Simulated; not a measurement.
## One structure, 3 elements: SiNi3, Ni3Ge, Ni3Sn

Plane-wave DFT with scalar-relativistic PAW potentials, cutoff 420 eV, Γ-centred meshes chosen by cell and gap, Gaussian smearing with energies taken to zero width. Every cell was relaxed (cell and atoms) in a run of its own, within the symmetry of its start. Functional: PBEsol.

All members share space group Pm-3m and the same sites; only the element on one set of sites changes (Si, Ge, Sn). Members needn't be the stable form of their composition. Energies over the elements, where given, are against the elements' standard states in the same functional (H₂, N₂, O₂ and halogens uncorrected, Hg as a solid). The first member:

Space group Pm-3m (No. 221). a = 3.461 Å, b = 3.461 Å, c = 3.461 Å, α = 90.00°, β = 90.00°, γ = 90.00°
```json
{"atom": "Si", "site": "1a", "symmetry": "m-3m", "x": "0.0000", "y": "0.0000", "z": "0.0000"}
{"atom": "Ni", "site": "3c", "symmetry": "4/mm.m", "x": "0.0000", "y": "0.5000", "z": "0.5000"}
```

Problem. How do size, gap and binding change down the group?

Solution.
| compound | V (Å³/atom) | a (Å) | energy over elements (eV/atom) |
| --- | --- | --- | --- |
| SiNi3 | 10.37 | 3.461 | -0.530 |
| Ni3Ge | 10.95 | 3.525 | -0.344 |
| Ni3Sn | 12.43 | 3.677 | -0.218 |

Over the series the volume grows at each step down the group; all are metallic on the mesh; binding against the elements weakens.

Spin polarisation was left out, and a magnetic state may lie lower.

Time and hardware: 7 timed runs behind this needed 0.85 to 59 s of wall time each (median 17 s), on 1 to 4 threads of various AMD EPYC and Arm Neoverse processors (where recorded). Launch command of the longest: `dft run input.yaml --threads 1 --pin off --max-ram 2560MiB --backend cpu --events-out ev --progress --plain --runs-dir out`. Some hosts were shared, and the program was a development build.
